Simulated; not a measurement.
**Na2PH3O5: field gradients at two levels of theory**

Cell: a Materials Project structure (computed, not necessarily an observed phase), atoms as given.

```cif
data_Na2PH3O5
_symmetry_space_group_name_H-M 'P-1'
_symmetry_Int_Tables_number 2
_cell_length_a 5.6849
_cell_length_b 5.7677
_cell_length_c 8.0524
_cell_angle_alpha 104.268
_cell_angle_beta 108.556
_cell_angle_gamma 101.689
loop_
_atom_site_label
_atom_site_type_symbol
_atom_site_symmetry_multiplicity
_atom_site_Wyckoff_symbol
_atom_site_fract_x
_atom_site_fract_y
_atom_site_fract_z
Na1 Na 2 i 0.4836 0.3341 0.7856
Na3 Na 2 i 0.2637 0.7226 0.5635
H5 H 2 i 0.2502 0.1394 0.0602
H7 H 2 i 0.1981 0.7139 0.8826
H9 H 2 i 0.0579 0.4259 0.8447
P P 2 i 0.1286 0.0868 0.2934
O13 O 2 i 0.1928 0.2873 0.4792
O15 O 2 i 0.8351 0.0120 0.1663
O17 O 2 i 0.2200 0.8577 0.3101
O19 O 2 i 0.2979 0.2307 0.1968
O21 O 2 i 0.2301 0.5578 0.9027
```

One atom of each set is listed.

First run. Level of theory: DFT, PBE, plane waves and PAW, scalar-relativistic, 420 eV cutoff, Γ-centred 5×4×3 k-points, Fermi–Dirac smearing 0.02 eV.

```tsv
site	V_zz (10²¹ V/m²)	η
Na1	1.10	0.39
Na3	-0.78	0.34
H5	2.51	0.12
H7	3.07	0.12
H9	3.20	0.13
P	4.66	0.32
O13	8.25	0.06
O15	8.15	0.18
O17	8.48	0.11
O19	11.43	0.88
O21	-13.03	0.85
```

Second run. The same atoms and settings, except that the gradients are read without the response of the frozen cores to their surroundings (frozen_core: stored), which the first run includes.

Q: What does the second run give?

A: 

```tsv
site	V_zz	η	change of V_zz
Na1	1.09	0.39	-0.01
Na3	-0.77	0.33	+0.01
H5	2.51	0.12	0.00
H7	3.07	0.12	0.00
H9	3.20	0.13	0.00
P	4.73	0.33	+0.07
O13	8.52	0.06	+0.27
O15	8.40	0.18	+0.25
O17	8.75	0.11	+0.27
O19	11.74	0.88	+0.31
O21	-13.39	0.85	-0.36
```

The largest change of V_zz is on O21, from -13.03 to -13.39. In per cent, |V_zz| changes by -2 to -1 on Na, 0 on H, +2 on P, +3 on O (all sites that start above 0.5).

The lattice is static: at room temperature water may turn and average the couplings of its hydrogen.

Cost: of two timed runs behind this (inputs of 22 atoms), the shorter took 37 s of wall time and the longer 38 s, on one thread of Arm Neoverse V2. Launch command: `dft run input.yaml --threads 1 --pin off --max-ram 2560MiB --backend cpu --events-out ev --progress --plain --runs-dir out`. The hosts were shared with other jobs. The program was a development build.
